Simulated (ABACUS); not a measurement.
# TiRh: relaxation of cell and atoms with PBE

Crystal: TiRh.

```
Rh Ti
1.0
     3.11520    0.00000    0.00000
     0.00000    3.11520    0.00000
     0.00000    0.00000    3.11520
Rh Ti
1 1
Direct
  0.00000 0.00000 0.00000
  0.50000 0.50000 0.50000
```

The cell comes from a database or a generator and needn't be the stable form of this composition.

```
Program                                       : ABACUS 3.10.1
Task                                          : relaxation of cell and atoms
Functional                                    : PBE
Potentials or basis                           : PseudoDojo NC SR 0.4.1 PBE standard
Cutoff                                        : 1211 eV
Density cutoff                                : 4844 eV
Basis                                         : plane waves
k mesh                                        : 6 × 6 × 6
Occupations                                   : fermi-dirac, width 0.05 eV
Spin                                          : no spin polarisation
Radial cutoff of the potentials (pseudo_rcut) : 7 bohr
Max steps of the relaxation                   : 60
Force threshold                               : 0.02 eV/Å
Optimiser                                     : cg
Stress threshold                              : 0.5 kbar
SCF threshold on the density                  : 1e-08
Max SCF steps                                 : 100
Eigensolver                                   : dav
Mixing                                        : broyden
Mixing share                                  : 0.7
Symmetry key                                  : 1
```

| Item | Value |
| --- | --- |
| Relaxed volume | 15.07 Å³/atom |
| Relaxed cell | a = 3.112 Å, b = 3.112 Å, c = 3.112 Å, α = 90.00°, β = 90.00°, γ = 90.00° |
| Space group after relaxing (to 0.05 Å) | Pm-3m (No. 221) |
| Energy gained by relaxing | 0.1 meV/atom |
| Ionic steps | 3 |
| Pressure after relaxing | 0.0 GPa |
| Band gap on the k mesh | none (metal or under the smearing width) |

The path:
```csv
step,energy change (eV),largest force (eV/Å),pressure (GPa),volume (Å³)
1,0.0000,0.0000,-0.58,30.23
2,0.0003,0.0000,0.98,29.98
3,-0.0002,0.0000,-0.01,30.14
```

Final structure:
```
CELL_PARAMETERS angstrom
3.11191 0.00000 0.00000
0.00000 3.11191 0.00000
0.00000 0.00000 3.11191
ATOMIC_POSITIONS crystal
Rh 0.00000 0.00000 0.00000
Ti 0.50000 0.50000 0.50000
```

Levels at points of the mesh, in eV from the Fermi level:
```tsv
k point	band 11	band 12	band 13	band 14	band 15	band 16	band 17	band 18
(0.00, 0.00, 0.00)	-5.08	-2.27	-2.27	-2.27	0.83	0.83	2.48	2.48
(0.50, 0.00, 0.00)	-3.48	-2.55	-2.55	-1.62	-1.06	0.34	0.34	0.59
(0.50, 0.50, 0.00)	-3.54	-3.54	-0.76	0.01	0.76	0.76	1.22	2.72
(0.50, 0.50, 0.50)	-3.94	-1.74	-1.74	-1.74	-0.70	-0.70	2.43	2.43
```

Wall time 10 s on 4 MPI ranks on Intel(R) Xeon(R) Platinum 8488C (Sapphire Rapids), on a shared host, peak memory 0.36 GiB a rank.
